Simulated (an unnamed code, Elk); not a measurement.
## Band structure of Ga

```
Ga
1.0
     1.38300   -4.02650    0.00000
     1.38300    4.02650    0.00000
    -0.11745    0.00000    3.32993
Ga
2
Direct
  0.86900 0.13100 0.25000
  0.13100 0.86900 0.75000
```

Atom numbers follow the list: Ga1, Ga2.

The cell is a measured one (Crystallography Open Database entry 9011089); the temperature and pressure of the measurement aren't taken into account, and nothing was relaxed.

Theory: DFT, PBE, all-electron APW+lo, Dirac cores, scalar-relativistic bands with second-variational spin-orbit coupling in Elk 11.2.3 with local patches.

Sampling and basis: a Γ-centred 13×13×10 k mesh, Fermi–Dirac smearing of 0.0816 eV, R·Kmax = 8 on the mean sphere radius, lmax = 10, no spin polarisation; the unnamed code's LAPW agrees with Elk's plain run of this crystal in finding no gap (where the two part, Elk's levels and gaps are left out); second-variational spin–orbit splittings of p shells run somewhat low.

Points in fractions of the reciprocal vectors of this cell: Γ (0, 0, 0), Y (-0.5, 0.5, 0), M (-0.5, 0.5, 0.5), A (0, 0, 0.5), L2 (-0.5, 0, 0.5), V2 (-0.5, 0, 0). The path joins them by straight lines in the order Γ–Y–M–A–Γ–L2–Γ–V2; legs that retrace an earlier one aren't tabulated. Energies are in eV from the Fermi level.

Task: Is there a gap?

Result: none: bands cross the Fermi level, a metal.

Task: List the levels between -8 and 6 eV at the symmetry points.

Result: 
Γ: -2.10 (×2), -1.62 (×2), 1.63 (×2), 5.43 (×2)
Y: 3.99 (×2), 4.57 (×2), 5.82 (×2)
M: -6.01 (×4), -4.40 (×4)
A: -7.78 (×4), 1.69 (×4), 2.45 (×4)
L2: -2.87 (×2), -2.86 (×2), -1.64 (×2), -1.50 (×2), 1.75 (×2), 2.29 (×2), 4.31 (×2), 4.76 (×2)
V2: -6.06 (×2), -5.02 (×2), -1.35 (×2), 0.01 (×2), 5.77 (×2)

Wall times with 2 atoms in the input: unnamed code, 2.9 min on one thread (processor not recorded). Some hosts were shared, so the times are rough. The unnamed code was a development build.
